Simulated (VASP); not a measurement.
# GaS in VASP: further runs, part 3 of 3

VASP 6.6.1. Earlier steps stand in the parts before.

## 6. Single point, PBE

Input file INCAR:

```
PREC = Accurate
ENCUT = 700
EDIFF = 1E-7
ISMEAR = 0
SIGMA = 0.05
LREAL = False
LASPH = True
NELM = 60
ALGO = Fast
ISIF = 2
LWAVE = False
LCHARG = False
LDIPOL = True
IDIPOL = 3
DIPOL = 0.5 0.5 0.500
GGA = PE
NBANDS = 48
LVHAR = True
LVACPOTAV = True
```

Input file KPOINTS:

```
Automatic mesh
0
Gamma
  18 18 1
```

Input file POSCAR:

```
GaS                                     
1.0
    3.5890998265     -0.0000000000      0.0000000000
   -1.7945499132      3.1082516239      0.0000000000
   -0.0000000000      0.0000000000     30.3305878412
  Ga              S             
     4     4
Direct
     0.3333333329999988    0.6666666670000012    0.3321348615746102
     0.3333333329999988    0.6666666670000012    0.4128980082686711
     0.6666666670000012    0.3333333329999988    0.5871019917313289
     0.6666666670000012    0.3333333329999988    0.6678651384253899
     0.6666666670000012    0.3333333329999988    0.2960529586706778
     0.6666666670000012    0.3333333329999988    0.4488451219112820
     0.3333333329999988    0.6666666670000012    0.5511548780887182
     0.3333333329999988    0.6666666670000012    0.7039470413293223
```

Potentials or basis: VASP PAW PBE potentials, release 64 (Ga_d, S).

Launch:

```
> cat potpaw_PBE.64/Ga_d/POTCAR potpaw_PBE.64/S/POTCAR > POTCAR
> mpirun -np 1 vasp_std > vasp.out
```

OUTCAR:

```text
PREC = Accurate
   ENCUT = 700
   EDIFF = 1E-7
   ISMEAR = 0
   LREAL = False
   LASPH = True
   NELM = 60
   ISIF = 2
   GGA = PE

 ion  position               nearest neighbor table
   1  0.333  0.667  0.332-   5 2.34   5 2.34   5 2.34   2 2.45
   2  0.333  0.667  0.413-   6 2.34   6 2.34   6 2.34   1 2.45
   3  0.667  0.333  0.587-   7 2.34   7 2.34   7 2.34   4 2.45
   4  0.667  0.333  0.668-   8 2.34   8 2.34   8 2.34   3 2.45
   5  0.667  0.333  0.296-   1 2.34   1 2.34   1 2.34
   6  0.667  0.333  0.449-   2 2.34   2 2.34   2 2.34
   7  0.333  0.667  0.551-   3 2.34   3 2.34   3 2.34
   8  0.333  0.667  0.704-   4 2.34   4 2.34   4 2.34

  LATTYP: Found a hexagonal cell.
 ALAT       =     3.5890998265
 C/A-ratio  =     8.4507506917

  Lattice vectors:

 A1 = (   3.5890998265,   0.0000000000,   0.0000000000)
 A2 = (  -1.7945499132,   3.1082516239,   0.0000000000)
 A3 = (   0.0000000000,   0.0000000000,  30.3305878412)

Analysis of symmetry for initial positions (statically):
=====================================================================
 Subroutine PRICEL returns:
 Original cell was already a primitive cell.
[... 200 lines left out ...]
      3     -15.5405      2.00000
      4     -15.5405      2.00000
      5     -15.5404      2.00000
      6     -15.5404      2.00000
[... 1213 lines left out ...]
     47       4.0871      0.00000
     48       4.2357      0.00000

 [... further k-points ...]

------------------------ aborting loop because EDIFF is reached ----------------------------------------

  FORCE on cell =-STRESS in cart. coord.  units (eV):
  Direction    XX          YY          ZZ          XY          YZ          ZX
  --------------------------------------------------------------------------------------
  -------------------------------------------------------------------------------------
  Total        2.0245755      2.0245755      1.6894048      0.0000000      0.0000000      0.0000000
  in kB        9.5865431      9.5865431      7.9994802      0.0000000      0.0000000      0.0000000
  external PRESSURE =       9.0575221 kB  Pullay stress =       0.0000000 kB

 VOLUME and BASIS-vectors are now :
 -----------------------------------------------------------------------------
  energy-cutoff  :      700.00
  volume of cell :      338.36
      direct lattice vectors                 reciprocal lattice vectors
     3.589099827  0.000000000  0.000000000     0.278621395  0.160862137  0.000000000
    -1.794549913  3.108251624  0.000000000     0.000000000  0.321724275  0.000000000
     0.000000000  0.000000000 30.330587841     0.000000000  0.000000000  0.032970017

 POSITION                                       TOTAL-FORCE (eV/Angst)
 -----------------------------------------------------------------------------------
     -0.00000      2.07217     10.07385         0.000000     -0.000000     -0.066317
     -0.00000      2.07217     12.52344         0.000000     -0.000000      0.002079
      1.79455      1.03608     17.80715        -0.000000      0.000000     -0.002079
      1.79455      1.03608     20.25674        -0.000000      0.000000      0.066317
      1.79455      1.03608      8.97946         0.000000      0.000000     -0.080888
      1.79455      1.03608     13.61374         0.000000      0.000000     -0.014677
     -0.00000      2.07217     16.71685         0.000000     -0.000000      0.014677
     -0.00000      2.07217     21.35113        -0.000000     -0.000000      0.080888
 -----------------------------------------------------------------------------------
    total drift:                                0.000000      0.000000     -0.000000

  FREE ENERGIE OF THE ION-ELECTRON SYSTEM (eV)
  ---------------------------------------------------
  free  energy   TOTEN  =       -33.2599245012 eV

  energy  without entropy=      -33.2599245012  energy(sigma->0) =      -33.25992450

 vacuum level on the upper side and lower side of the slab         4.835         4.835
```

Wall time 37 min (1 thread of Intel Xeon Platinum 8488C (Sapphire Rapids), shared host); peak memory 1 GiB.

What came out:

| Property | Result |
| --- | --- |
| Free energy | -33.2599 eV |
| Largest force | 0.081 eV/Å |
| Band gap on the k mesh | 2.10 eV, indirect (least direct gap 2.23 eV) |
| Ionisation potential of the upper face | 5.94 eV |

Forces in eV/Å, atoms in the order of the input:
```
Ga   0.000  0.000 -0.066
Ga   0.000  0.000  0.002
Ga   0.000  0.000 -0.002
Ga   0.000  0.000  0.066
S    0.000  0.000 -0.081
S    0.000  0.000 -0.015
S    0.000  0.000  0.015
S    0.000  0.000  0.081
```

## 7. Overview

| task | level | cell | k mesh | cutoff (eV) | gap on the mesh (eV) | largest force (eV/Å) |
| --- | --- | --- | --- | --- | --- | --- |
| relaxation of shape and atoms at fixed volume | PBE+D3(BJ) | atoms relaxed at fixed volume | 12 × 12 × 1 | 520 | 2.10 | - |
| single point | PBE | as given | 18 × 18 × 1 | 520 | 2.10 | 0.08 |
| single point | PBE | as given | 6 × 6 × 1 | 520 | 2.13 | 0.08 |
| single point | PBE | as given | 18 × 18 × 1 | 700 | 2.10 | 0.08 |

Alike in all rows: potentials or basis VASP PAW PBE potentials, release 64 (Ga_d, S); no spin polarisation; smearing gaussian 0.05 eV.

On the cell as given the gap runs from 2.10 eV (PBE) to 2.13 eV (PBE); the meshes differ, which moves gaps too.

Total energies depend on the potentials used, so only differences within one code and one set of settings carry meaning.
